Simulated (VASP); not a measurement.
## Stiffness of cubic SiC

The cell as given, ahead of any relaxation:

It takes space group F-43m (No. 216, cubic). Conventional cell: a = 4.358 Å, b = 4.358 Å, c = 4.358 Å, α = 90.00°, β = 90.00°, γ = 90.00°. Si (site symmetry -43m) has 4 C at 1.89 Å as nearest neighbours. C (site symmetry -43m) is surrounded by 4 Si at 1.89 Å.

Constants in GPa on the cubic axes, for the cell relaxed at the run's level, with the atoms relaxed in the strained cells where symmetry lets them move; no spin polarisation, no spin-orbit coupling. Meshes are those of the run's cell of 2 atoms. Occupations: fermi-dirac 0.05 eV (run 1); fermi-dirac 0.05 eV (run 2). Space group F-43m.

| run | level | program and potentials | k mesh | cell | C11 | C12 | C44 |
| --- | --- | --- | --- | --- | --- | --- | --- |
| 1 | LDA | VASP, LDA PAW files C, Si, 600 eV | 7 × 7 × 7 | relaxed, 10.15 Å³ an atom | 401.5 | 141.9 | 252.6 |
| 2 | PBE | VASP, PBE PAW files C, Si, 600 eV | 7 × 7 × 7 | relaxed, 10.49 Å³ an atom | 382.6 | 126.8 | 240.6 |

For run 2, work out the bulk, shear and Young's moduli of a random polycrystal, Poisson's ratio and the anisotropy, and test the cell's stability.

From the values as printed: B = (C11 + 2 C12)/3 = 212.1 GPa. Voigt: G_V = (C11 - C12 + 3 C44)/5 = 195.5; Reuss: G_R = 5 C44 (C11 - C12)/[4 C44 + 3 (C11 - C12)] = 177.9; Hill's mean, from the unrounded bounds, G = 186.7 GPa. Young's modulus E = 9BG/(3B + G) = 433.0 GPa, Poisson's ratio ν = (3B - 2G)/[2(3B + G)] = 0.160. Zener's ratio 2 C44/(C11 - C12) = 1.88, so the crystal is stiffest along ⟨111⟩ and softest along ⟨100⟩. C11 > |C12|, C11 + 2 C12 > 0 and C44 > 0 hold, so the cell is stable against small uniform strains, which says nothing of soft phonons. An equation of state at this level (VASP, PBE PAW files C, Si, 520 eV; mesh 10 × 10 × 10) gives B0 = 212.2 GPa at its minimum of 10.50 Å³ an atom, against 10.49 here. Measured bulk modulus: 228 GPa at 300 K (arxiv:1808.08201); the runs are for a static lattice. Over the runs shown B spans 212.1 to 228.4 GPa and C44 240.6 to 252.6.

Wall-clock times with 2 atoms in the input: PBE equation of state, 55 s on one MPI rank of Intel Xeon Platinum 8488C (Sapphire Rapids); LDA elastic-constant run, 82 s on one MPI rank of Intel Xeon Platinum 8375C (Ice Lake); PBE elastic-constant run, 2.7 min on one MPI rank of Intel Xeon Platinum 8375C (Ice Lake). Launch command: `mpirun -np 1 vasp_std > vasp.out`. The times give a sense of scale, and aren't a controlled comparison. The hosts were shared with other jobs.
